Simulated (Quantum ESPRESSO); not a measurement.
FeI2:

```
I Fe
1.0
     4.04000    0.00000    0.00000
    -2.02000    3.49874    0.00000
     0.00000    0.00000    6.75000
I Fe
2 1
Cartesian
  2.0200 1.1662 5.0625
  0.0000 2.3325 1.6875
  0.0000 0.0000 0.0000
```

Base run:

- Program: Quantum ESPRESSO 7.5
- Functional: LDA
- Potentials or basis: GBRV 1.5 LDA
- Cutoff: 762 eV
- Density cutoff: 6095 eV
- k mesh: 8 × 8 × 4
- Occupations: fermi-dirac, width 0.05 eV
- Spin: collinear spin, ferromagnetic start
- Starting moments: [0.0, 0.0, 3.0] μB

Its results: band gap on the k mesh none (metal or under the smearing width); pressure -5.4 GPa; net moment 4.00 μB per cell; site moments I +0.17; Fe +3.44 μB; largest force 0.874 eV/Å.

**Question.** The run is repeated on the same cell with these changes: functional from LDA to PBEsol; potentials or basis from GBRV 1.5 LDA to GBRV 1.5 PBEsol. What comes out?

**Answer.** Band gap on the k mesh none (metal or under the smearing width); pressure -3.7 GPa; net moment 4.00 μB per cell; site moments I +0.16; Fe +3.48 μB; largest force 0.754 eV/Å.

Caveats: the cell's inner coordinates are idealised or old, which leaves forces on the atoms; semilocal functionals often make such compounds metallic where correlation or magnetic order opens a gap, which also shifts bond lengths; this functional lacks dispersion, which binds the layers, so the pressure and a relaxed spacing across them are unreliable (some runs).

Not every run made on this cell is shown here.

Wall times with 3 atoms in the input: PBEsol band structure, 4.1 min; LDA band structure, 4.5 min. They ran on 2 MPI ranks of Arm Neoverse V2. This isn't a like-for-like benchmark. The hosts were shared with other jobs.
